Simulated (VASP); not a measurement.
Wanted: the native input for a VASP 6.6.1 run.

```
Task                   : single point
Functional             : PBE
Potentials or basis    : VASP PAW PBE potentials, release 64 (Be, H)
Cutoff                 : 520 eV
k mesh                 : 2 × 2 × 2
Occupations            : fermi-dirac, width 0.05 eV
Spin                   : no spin polarisation
Dipole correction      : no
Further INCAR settings : LREAL = Auto; ALGO = Fast; EDIFF = 1e-06; NBANDS = 26
```

The structure of Be6H11 (a cell with a defect) lies in POSCAR:

```
Be6H11
1.0
   -2.1008000000      4.5864100000      3.8920350000
    2.1008000000     -4.5864100000      3.8920350000
    2.1008000000      4.5864100000     -3.8920350000
Be H
6 11
Direct
    0.1281325224      0.0913427970      0.2660833278
    0.8027106445      0.8745938790      0.6400836353
    0.6446885616      0.3642890100      0.0663858426
    0.3064990788      0.6199966696      0.9776771997
    0.7378690907      0.8254691491      0.1562594237
    0.2367555521      0.2268655791     -0.0031526774
    0.2937789179      0.3264879211      0.6243264120
    0.6646315989      0.5315473683      0.4034574218
    0.7875387207      0.1781290001     -0.0569078727
    0.1246628419      0.7223569041      0.9813710558
    0.9116620839      0.1253320360      0.3773905963
    0.7275910756      0.4562430405      0.9199104874
    0.5424937276      0.9001016629      0.1823292315
    0.0274911535      0.8837621226      0.6452998610
    0.2318275052      0.3218537216      0.2784524583
    0.2496829980      0.5458563562      0.1348053166
    0.4171649779      0.1281937082      0.8576117876
```

One way to write it, as run:

INCAR

```
ALGO     = Fast           # electronic algorithm
EDIFF    = 1E-6           # SCF threshold, eV
ENCUT    = 520            # plane-wave cutoff, eV
GGA      = PE             # functional
ISIF     = 2              # what is computed and relaxed
ISMEAR   = -1             # smearing method
LASPH    = T              # aspherical terms in the spheres
LCHARG   = F              # write CHGCAR
LREAL    = Auto         
LWAVE    = F              # write WAVECAR
NBANDS   = 26             # bands
NELM     = 100            # most SCF steps
PREC     = Accurate       # precision mode
SIGMA    = 0.05           # smearing width, eV
```

KPOINTS

```
k-points
0
Gamma
  2 2 2
```

Potentials or basis: VASP PAW PBE potentials, release 64 (Be, H).

The run is started by

```console
$ cat potpaw_PBE.64/Be/POTCAR potpaw_PBE.64/H/POTCAR > POTCAR
$ mpirun -np 1 vasp_std > vasp.out
```

It gave:

```
Pressure               : 0.1 GPa
Largest force          : 2.052 eV/Å
Band gap on the k mesh : none (metal or under the smearing width)
```

Caveat: the k mesh is coarse (spacing up to 0.85 Å⁻¹), so the values aren't converged.

Wall time 82 s on 1 thread of AMD EPYC 7R43 64-Core Processor (Zen 3), on a shared host, peak memory 0.28 GiB.
